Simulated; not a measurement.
Computed with DFT PBE, scalar-relativistic, plane waves, PAW. Cutoff 420 eV, Γ-centred meshes of about 0.25 Å⁻¹ or finer for metals and 0.3 Å⁻¹ for insulators (2π included), Gaussian smearing. No spin polarisation.

This relaxed Be2B cell comes from a structure search over trial cells.

```cif
data_structure
_symmetry_space_group_name_H-M 'P 1'
_symmetry_Int_Tables_number 1
_cell_length_a 3.2310
_cell_length_b 3.2310
_cell_length_c 3.2310
_cell_angle_alpha 60.000
_cell_angle_beta 60.000
_cell_angle_gamma 60.000
_cell_volume 23.85
loop_
_atom_site_label
_atom_site_type_symbol
_atom_site_fract_x
_atom_site_fract_y
_atom_site_fract_z
_atom_site_occupancy
Be1 Be 0.25000 0.25000 0.25000 1
Be2 Be 0.75000 0.75000 0.75000 1
B1 B 0.00000 0.00000 0.00000 1
```

Question: Is this structure dynamically stable?

Answer: As far as tested, yes. The phonons on a 4×4×4 q mesh of the computed 3-atom cell show no imaginary mode. (Phonon run: 16×16×16 k mesh, Gaussian smearing of 0.10 eV.) After random moves of the atoms it relaxes back. The optical modes at Γ run from 493 to 690 cm⁻¹, and the highest mode on the mesh lies at 700 cm⁻¹. The cell is of the anti-fluorite type. Be has 4 B at 1.98 Å and 6 Be at 2.28 Å; around B lie 8 Be at 1.98 Å. It has the structure into which a cell as deposited in COD relaxes.

Phonons of metals hang on the k mesh and the smearing.

Wall-clock times, where recorded: PBE cell relaxation (3 runs, 3 atoms), 10 to 11 s each on one thread; PBE phonon run, 4.7 min on 3 threads. They ran on Arm Neoverse N1. Launch command of the longest: `dft run input.yaml --threads 3 --pin off --max-ram 7680MiB --backend cpu --events-out ev --progress --plain --runs-dir out`. This isn't a like-for-like benchmark. The hosts were shared, so the times are rough. The program was a development build.
